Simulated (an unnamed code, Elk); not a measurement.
Deep levels in Tl

```yaml
crystal:
  lattice:
    - [3.45600, 0.00000, 0.00000]
    - [-1.72800, 2.99298, 0.00000]
    - [0.00000, 0.00000, 5.52500]
  atoms:
    - { symbol: Tl, position: [0.33333, 0.66667, 0.25000] }
    - { symbol: Tl, position: [0.66667, 0.33333, 0.75000] }
```

Atom numbers follow the list: Tl1, Tl2.

Conventional cell: a = 3.456 Å, b = 3.456 Å, c = 5.525 Å, α = 90.00°, β = 90.00°, γ = 120.00°. Around Tl (atom 1) lie 12 Tl at 3.41 to 3.46 Å.

Structure: COD 9008519, as refined from experiment and not relaxed.

Computed with DFT, PBE, all-electron APW+lo, Dirac cores, scalar-relativistic bands (Elk 11.2.3 with local patches).

The runs use a Γ-centred 11×11×6 k mesh, Fermi–Dirac smearing of 0.0544 eV, R·Kmax = 8 on the mean sphere radius, lmax = 10, no spin polarisation; the unnamed code's LAPW agrees with Elk's plain run of this crystal in finding no gap (where the two part, Elk's levels and gaps are left out).

Levels are Kohn–Sham eigenvalues in eV below the Fermi level. Cores are solved by the Dirac equation on point nuclei, without Breit or QED terms; the bands are scalar-relativistic. These are initial-state values: measured binding energies are usually larger (except deep s levels of the heaviest atoms), while splittings and shifts carry over better.

List the core levels of Tl1.

1s 85488.2, 2s 15205.1, 2p1/2 14592.8, 2p3/2 12526.7, 3s 3626.1, 3p1/2 3350.6, 3p3/2 2891.2, 3d3/2 2437.8, 3d5/2 2339.7, 4s 806.44, 4p1/2 687.81, 4p3/2 576.13, 4d3/2 382.86, 4d5/2 362.03, 4f5/2 112.55, 4f7/2 107.95, 5s 126.69.

What are the spin–orbit splittings of the core shells of Tl1?

2p 2066.1 eV, 3p 459.4 eV, 3d 98.1 eV, 4p 111.7 eV, 4d 20.8 eV, 4f 4.6 eV.

Shifts from these values (positive: deeper below the Fermi level) under changes of the run:

```tsv
change	Tl1 1s (eV)	Tl1 5s (eV)
volume scaled by 1.05	-0.02	-0.03
functional PBEsol	-29.57	-0.03
volume scaled by 0.95	+0.03	+0.04
functional revPBE	+2.02	+0.01
```

Wall times with 2 atoms in the input: unnamed code, 51 s, on one thread of Arm Neoverse N1 (where recorded). The times give a sense of scale. Some hosts were shared, and the unnamed code was a development build.
